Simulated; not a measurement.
# LaZn: pressure up to the limit of the methods

One table from this session's results is given with a row withheld; the runs are named, their logs left out.

Method: DFT PBE, with the methods named in each step.

## The starting structure

It takes space group Pm-3m (No. 221, cubic). The conventional cell has a = 3.750 Å, b = 3.750 Å, c = 3.750 Å, α = 90.00°, β = 90.00°, γ = 90.00°. La (site symmetry m-3m) has 8 Zn at 3.25 Å as nearest neighbours. Around Zn (site symmetry m-3m) lie 8 La at 3.25 Å.

Coordinates:

```
CELL_PARAMETERS angstrom
3.75000 0.00000 0.00000
0.00000 3.75000 0.00000
0.00000 0.00000 3.75000
ATOMIC_POSITIONS crystal
La 0.50000 0.50000 0.50000
Zn 0.00000 0.00000 0.00000
```

Whether this phase is the stable one at these pressures isn't tested.

Atoms are numbered in the order of the input: La1, Zn2.

The first run:

Input file input.yaml:

```yaml
crystal:
  lattice:
    - [3.75, 0.0, 0.0]
    - [0.0, 3.75, 0.0]
    - [0.0, 0.0, 3.75]
  atoms:
    - { symbol: La, position: [0.5, 0.5, 0.5] }
    - { symbol: Zn, position: [0.0, 0.0, 0.0] }
kpoints:
  mp_grid: { grid: [10, 10, 10] }
  band_path:
    path:
      - [0.0, 0.0, 0.0]
      - [0.0, 0.5, 0.0]
      - [0.5, 0.5, 0.0]
      - [0.0, 0.0, 0.0]
      - [0.5, 0.5, 0.5]
      - [0.0, 0.5, 0.0]
      - [0.5, 0.5, 0.5]
      - [0.5, 0.5, 0.0]
    npoints: 14
scf:
  occupations: { method: fermi_dirac, width: 0.05 }
hamiltonian:
  xc: pbe
  pseudopotentials: { kind: all_electron, lapw: { basis_error: 0.001 } }
output:
  forces: true
  stress: true
  eigenvalues: true
  populations: true
```

Launch:

```sh
$ dft run input.yaml --threads 1 --pin off --max-ram 2048MiB --backend cpu --events-out ev --progress --plain --runs-dir out
```

Among the steps run: The reference volume, LAPW; Volume scaled by 1, norm-conserving; Volume scaled by 0.65, LAPW; Volume scaled by 0.6, LAPW; Volume scaled by 0.45, LAPW; Volume scaled by 0.45, crystal datasets.

One table of the session follows, with a row left open; its other results are not shown here.

| method | volume over the first | volume (Å³/atom) | pressure (GPa) |
| --- | --- | --- | --- |
| LAPW | 1 | 26.367 | 0.55 |
| LAPW | 0.65 | ? | ? |
| LAPW | 0.6 | 15.820 | 67.24 |
| LAPW | 0.45 | 11.865 | 184.40 |
| PAW | 1 | 26.367 | 0.53 |
| PAW | 0.65 | 17.139 | 48.75 |
| PAW | 0.6 | 15.820 | 67.22 |
| PAW | 0.45 | 11.865 | 184.75 |
| crystal datasets | 0.45 | 11.865 | 184.40 |
| norm-conserving | 1 | 26.367 | 0.52 |

Q: Estimate the row for LAPW, 0.65 from the others.

**Answer.** volume (Å³/atom): 17.139; pressure (GPa): 48.79.

To keep in mind: Warnings in the runs' records: gradients without spin orbit, crystal datasets made.

Timing: 10 timed runs behind this (inputs of 2 atoms) took 2.9 to 24 s of wall time each (median 19 s), on one thread of Arm Neoverse V1. The hosts were shared with other jobs. The program was a development build.
